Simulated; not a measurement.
ScCuO₂, relaxation

Run with:

```bash
dft run input.yaml --threads 2 --pin off --max-ram 3584MiB --backend cpu --events-out ev --progress --plain --runs-dir out
```

The input file (plane waves):

```yaml
crystal:
  lattice:
    - [3.21209762, 0.0, 0.0]
    - [-1.60604881, 2.78175404, 0.0]
    - [0.0, 0.0, 11.39174157]
  atoms:
    - { symbol: Cu, position: [0.3333, 0.6667, 0.25] }
    - { symbol: Cu, position: [0.6666, 0.3333, 0.75] }
    - { symbol: Sc, position: [0.0, 0.0, 0.0] }
    - { symbol: Sc, position: [0.0, 0.0, 0.5] }
    - { symbol: O, position: [0.3333, 0.6667, 0.08945] }
    - { symbol: O, position: [0.6666, 0.3333, 0.58945] }
    - { symbol: O, position: [0.3333, 0.6667, 0.41055] }
    - { symbol: O, position: [0.6667, 0.3334, 0.91055] }
  symmetry: { tolerance: 0.0003 }
kpoints:
  mp_grid: { grid: [9, 9, 3], shift: [0, 0, 0] }
magnetization:
  spin_polarized: false
scf:
  occupations: { method: fermi_dirac, width: 0.0444 }
  lower_state_search: "off"
hamiltonian:
  pseudopotentials: { kind: paw }
  xc: r2scan
basis:
  ecutwfc: 500
  fft_grid_basis: typed
relax:
  max_steps: 60
  cell: { p_target: 0.0 }
  f_tol: 0.03
output:
  forces: true
  stress: true
  eigenvalues: true
  bader: true
  populations: true
  elf: true
  write_potential: true
  volumetric_format: npy
  dos:
    e_range: [-12, 8]
    de: 0.05
    projected: { site_lists: { Cu: [Cu], O: [O], Sc: [Sc] } }
  write_density: true
checkpoint:
  read: saved_state
```

Origin of the cell: a database entry, scaled a little.

The saved state is a converged single point of the same cell.

Steps («new basis» is an SCF on plane waves selected anew at the same cell):

```
step  ΔF (meV/atom)  max force component (eV/Å)  P (GPa)  volume (Å³)  SCF iterations   step was
   1            0.0                       0.097    -0.35       101.79               6   accepted
   2           -0.2                       0.085    -0.25       101.83               5   accepted
   3           -0.3                       0.012     0.05       101.65               5   accepted
   4           -0.3                       0.000     0.00       101.69               5   accepted
   5           -0.2                       0.000     0.00       101.69               6  new basis
```

Before:

Space group P6_3/mmc (No. 194); the run's cell has a = 3.212 Å, b = 3.212 Å, c = 11.392 Å, α = 90.00°, β = 90.00°, γ = 120.00°. Shortest distances: Cu–O 1.83 Å, O–Sc 2.12 Å, O–O 2.76 Å, Cu–Cu 3.21 Å, Sc–Sc 3.21 Å, Cu–Sc 3.40 Å.

After:

Space group P6_3/mmc (No. 194); the run's cell has a = 3.216 Å, b = 3.216 Å, c = 11.351 Å, α = 90.00°, β = 90.00°, γ = 120.00°. Shortest distances: Cu–O 1.82 Å, O–Sc 2.12 Å, O–O 2.75 Å, Cu–Cu 3.22 Å, Sc–Sc 3.22 Å, Cu–Sc 3.39 Å.

```yaml
crystal:
  lattice:
    - [3.21631, 0.00000, 0.00000]
    - [-1.60816, 2.78541, 0.00000]
    - [0.00000, 0.00000, 11.35079]
  atoms:
    - { symbol: Cu, position: [0.33333, 0.66667, 0.25000] }
    - { symbol: Cu, position: [0.66667, 0.33333, 0.75000] }
    - { symbol: Sc, position: [0.00000, 0.00000, 0.00000] }
    - { symbol: Sc, position: [0.00000, 0.00000, 0.50000] }
    - { symbol: O, position: [0.33333, 0.66667, 0.08954] }
    - { symbol: O, position: [0.66667, 0.33333, 0.58954] }
    - { symbol: O, position: [0.33333, 0.66667, 0.41046] }
    - { symbol: O, position: [0.66667, 0.33333, 0.91046] }
```

```
Free energy lowered by  : 0.2 meV/atom
Volume change           : -0.10 %
Final pressure          : 0.00 GPa
Relaxation steps listed : 5
```

Caveats: the relaxation held the start's symmetry, so the end may be a saddle point.

The run took 85 s on 2 threads of Arm Neoverse V1, with other jobs on the host, peak memory 0.7 GiB, from a saved density.
